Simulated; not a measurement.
Structure: a 4-atom cell of InSe (C2/m) from a materials database, at its r2SCAN+rVV10 minimum. Space group C2/m (No. 12), monoclinic; conventional cell a = 11.759 Å, b = 4.110 Å, c = 4.698 Å, β = 110.3°, 26.61 Å³ an atom. Around In lie 3 Se at 2.68–2.69 Å and 1 In at 2.79 Å; around Se lie 3 In at 2.68–2.69 Å.

```cif
data_structure
_symmetry_space_group_name_H-M 'C2/m'
_symmetry_Int_Tables_number 12
_cell_length_a 11.7591
_cell_length_b 4.1098
_cell_length_c 4.6978
_cell_angle_alpha 90.000
_cell_angle_beta 110.333
_cell_angle_gamma 90.000
_cell_volume 212.89
loop_
_atom_site_label
_atom_site_type_symbol
_atom_site_symmetry_multiplicity
_atom_site_Wyckoff_symbol
_atom_site_fract_x
_atom_site_fract_y
_atom_site_fract_z
_atom_site_occupancy
In1 In 4 i 0.11320 0.00000 0.96513 1
Se1 Se 4 i 0.34258 0.00000 0.35094 1
```

3 runs of the program on this cell differ in the functional (and in the settings that go with it). Levels are in eV from each run's valence top; v1 is the last filled band, c1 the first empty one.

Run A, mean stress +0.9 GPa (compression positive):
```
point     v2     v1    c1    c2
    Γ  -1.73  -1.44  2.98  3.61
    C  -1.31  -1.25  2.70  2.83
   Y₂  -0.90  -0.30  1.52  3.06
   M₂  -1.08  -0.47  2.46  3.47
    D  -2.29  -1.17  1.55  3.67
    A  -1.29  -0.28  1.33  2.61
```

Run B, mean stress +0.4 GPa (compression positive):
```
point     v2     v1    c1    c2
    Γ  -2.00  -1.65  4.12  4.58
    C  -1.45  -1.42  3.60  3.88
   Y₂  -1.04  -0.33  2.40  3.97
   M₂  -1.26  -0.52  3.40  4.38
    D  -2.59  -1.30  2.49  4.65
    A  -1.47  -0.36  2.25  3.53
```

Run C, mean stress +0.6 GPa (compression positive):
```
point     v2     v1    c1    c2
    Γ  -1.91  -1.57  3.45  3.94
    C  -1.39  -1.36  2.98  3.24
   Y₂  -0.98  -0.30  1.82  3.34
   M₂  -1.19  -0.48  2.78  3.76
    D  -2.49  -1.25  1.89  4.02
    A  -1.40  -0.32  1.65  2.91
```

**Question.** Match the runs to r2SCAN, HSE06, PBE0.

**Answer.** A is r2SCAN, B is PBE0, C is HSE06. In order of the gap: r2SCAN 1.27, HSE06 1.56, PBE0 2.10 eV.

The values are computed, spin-unpolarised, and not measurements.

No spin-orbit coupling is included; it can move band edges with weight on the heavy atoms by tenths of an eV.

The program warns that its thresholds are loose for a hybrid's stress.

The meshes of the hybrids are coarse, so their gaps aren't converged to the digits shown.

Cost: 6 timed runs behind this (inputs of 4 atoms) took 12 s to 3.8 min of wall time each (median 2.1 min), on 2 threads of Arm Neoverse V1. Among them: PBE band structure, 12 s; r2SCAN single point, 24 s; r2SCAN+rVV10 relaxation, 3.2 min; HSE06 single point, 3.8 min; PBE0 single point, 3.8 min. Launch command: `dft run input.yaml --threads 2 --pin off --max-ram 2211MiB --backend cpu --events-out ev --progress --plain --runs-dir out`. This isn't a like-for-like benchmark. The hosts were shared with other jobs. The program was a development build.
